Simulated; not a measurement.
# ZnSiAs2: the cell at several levels of theory

The task here is to estimate one member of a computed series from the others.

The runs shown are made with an electronic-structure code. PAW datasets, plane waves, zero pressure. No spin polarisation and no zero-point or thermal motion.

### Starting point

It is tetragonal, I-42d (No. 122); conventional cell a = 5.607 Å, c = 10.939 Å, 21.49 Å³ an atom. Around Zn lie 4 As at 2.45 Å; around Si lie 4 As at 2.37 Å; around As lie 2 Si at 2.37 Å and 2 Zn at 2.45 Å.

Structure file:

```cif
data_structure
_symmetry_space_group_name_H-M 'I-42d'
_symmetry_Int_Tables_number 122
_cell_length_a 5.6070
_cell_length_b 5.6070
_cell_length_c 10.9387
_cell_angle_alpha 90.000
_cell_angle_beta 90.000
_cell_angle_gamma 90.000
_cell_volume 343.89
loop_
_atom_site_label
_atom_site_type_symbol
_atom_site_symmetry_multiplicity
_atom_site_Wyckoff_symbol
_atom_site_fract_x
_atom_site_fract_y
_atom_site_fract_z
_atom_site_occupancy
Zn1 Zn 4 a 0.00000 0.00000 0.00000 1
Si1 Si 4 b 0.50000 0.50000 0.00000 1
As1 As 8 d 0.73721 0.75000 0.12500 1
```

The first run:

Contents of input.yaml:

```yaml
crystal:
  lattice:
    - [-2.8034814401, 2.8034814401, 5.4693400406]
    - [2.8034814401, -2.8034814401, 5.4693400406]
    - [2.8034814401, 2.8034814401, -5.4693400406]
  atoms:
    - { symbol: Zn, position: [0.0, 0.0, 0.0] }
    - { symbol: Zn, position: [0.75, 0.25, 0.5] }
    - { symbol: Si, position: [0.5, 0.5, 0.0] }
    - { symbol: Si, position: [0.25, 0.75, 0.5] }
    - { symbol: As, position: [0.875, 0.86220828, 0.48720828] }
    - { symbol: As, position: [0.13779172, 0.625, 0.01279172] }
    - { symbol: As, position: [0.61220828, 0.125, 0.98720828] }
    - { symbol: As, position: [0.375, 0.38779172, 0.51279172] }
kpoints:
  mp_grid: { grid: [6, 6, 6] }
hamiltonian:
  xc: pbe
scf:
  occupations: { method: fermi_dirac, width: 0.02 }
relax:
  f_tol: 0.005
  cell: {}
output:
  write_density: true
  write_potential: true
  elf: true
  volumetric_format: npy
```

Started as:

```bash
$ dft run input.yaml --threads 2 --pin off --max-ram 20275MiB --backend cpu --events-out ev --progress --plain --runs-dir out
```

Steps of the session up to this table: Relaxing with PBE; Relaxation with r2SCAN; Relaxation with PBEsol; Relaxation with LDA.

One table of the session follows, with a row left open; its other results are not shown here.

```
 level  a (Å)   c (Å)  volume (Å³/atom)
   PBE      ?       ?                 ?
r2SCAN  5.604  10.930            21.456
PBEsol  5.587  10.914            21.289
   LDA  5.531  10.832            20.712
```

**Question.** Estimate the row for PBE.

The run gave: a (Å): 5.668; c (Å): 11.045; volume (Å³/atom): 22.179. In the column «a (Å)» it is the highest.

From the start to the first minimum the volume moved by +3.2 %. LDA gives the smallest cell and PBE the largest; they differ by 7.1 % in volume, a mean of 2.3 % in length. A measured a is 5.606 Å (300 K; a printed reference work, data compilation, original work of 1975); the misses are PBE +1.1 %, r2SCAN -0.0 %, PBEsol -0.3 %, LDA -1.3 %. A measured c is 10.886 Å (300 K; a printed reference work, data compilation, original work of 1975); the misses are PBE +1.5 %, r2SCAN +0.4 %, PBEsol +0.3 %, LDA -0.5 %. The calculation is for a static lattice, without the thermal expansion and zero-point motion that a measured cell holds.

**Measured values.**

A printed reference work, data compilation, original work of 1975 reports, for a bulk crystal of ZnSiAs2 at 300 K: lattice constant a 5.606 ± 0.005 Å; lattice constant c 10.886 ± 0.005 Å.

Wall-clock times with 8 atoms in the input: PBEsol relaxation, 37 s; PBE relaxation, 40 s; LDA relaxation, 50 s; r2SCAN relaxation, 64 s. They ran on 2 threads of AMD EPYC 7R13 (Zen 3). The times give a sense of scale, and aren't a controlled comparison. The hosts were shared, so the times are rough. The program was a development build.
